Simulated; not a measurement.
# Sensitivity of the gradients in SF6 to the input

Cell: a computed structure from the Materials Project (it need not be an observed phase) whose atoms were relaxed with PBE, the cell held.

```yaml
crystal:
  lattice:
    - [8.10489, 0.00000, 0.00000]
    - [-4.05244, 7.01904, 0.00000]
    - [0.00000, 0.00000, 4.61275]
  atoms:
    - { symbol: S, position: [0.66667, 0.33333, 0.93244] }
    - { symbol: S, position: [0.33333, 0.66667, 0.06756] }
    - { symbol: S, position: [0.00000, 0.00000, 0.50000] }
    - { symbol: F, position: [0.24077, 0.75923, 0.86834] }
    - { symbol: F, position: [0.24077, 0.48154, 0.86834] }
    - { symbol: F, position: [0.51846, 0.75923, 0.86834] }
    - { symbol: F, position: [0.09253, 0.90747, 0.30106] }
    - { symbol: F, position: [0.09253, 0.18506, 0.30106] }
    - { symbol: F, position: [0.81494, 0.90747, 0.30106] }
    - { symbol: F, position: [0.18506, 0.09253, 0.69894] }
    - { symbol: F, position: [0.90747, 0.81494, 0.69894] }
    - { symbol: F, position: [0.90747, 0.09253, 0.69894] }
    - { symbol: F, position: [0.42589, 0.57411, 0.26688] }
    - { symbol: F, position: [0.42589, 0.85178, 0.26688] }
    - { symbol: F, position: [0.14822, 0.57411, 0.26688] }
    - { symbol: F, position: [0.85178, 0.42589, 0.73312] }
    - { symbol: F, position: [0.57411, 0.14822, 0.73312] }
    - { symbol: F, position: [0.57411, 0.42589, 0.73312] }
    - { symbol: F, position: [0.75923, 0.24077, 0.13166] }
    - { symbol: F, position: [0.75923, 0.51846, 0.13166] }
    - { symbol: F, position: [0.48154, 0.24077, 0.13166] }
```

Atom numbers follow the list; atoms alike are taken as one site, whose name carries the number of the first.

Reference run. Computed with an electronic-structure code: DFT, PBE, plane waves and PAW, scalar-relativistic, 420 eV cutoff, Γ-centred 3×3×5 k-points, Fermi–Dirac smearing 0.02 eV.

**Question.** The input is changed as follows: `hamiltonian.dispersion`: not typed → d4; `hamiltonian.xc`: pbe → pbesol. What happens to V_zz (10²¹ V/m²) and η?

**Answer.** 

| site | atom | V_zz reference | η reference | V_zz changed | η changed |
| --- | --- | --- | --- | --- | --- |
| F4 | 4 | 28.5 | 0.00 | 28.1 | 0.00 |
| F7 | 7 | 28.4 | 0.00 | 28.0 | 0.00 |

The largest change of V_zz is on F4, from 28.5 to 28.1. In per cent, |V_zz| changes by -1 on F (all sites that start above 0.5). Sites with |V_zz| of 0.02 or less aren't listed. The dispersion term itself leaves the density as it is. At these positions, which the reference run relaxed to, the changed run has forces up to 0.4 eV/Å, so its atoms aren't at their own equilibrium.

Of two timed runs behind this (inputs of 21 atoms), the shorter took 7.5 s of wall time and the longer 15 s, on 4 threads of Arm Neoverse V1. Launch command: `dft run input.yaml --threads 4 --pin off --max-ram 8192MiB --backend cpu --events-out ev --progress --plain --runs-dir out`. The hosts were shared, and the program was a development build.
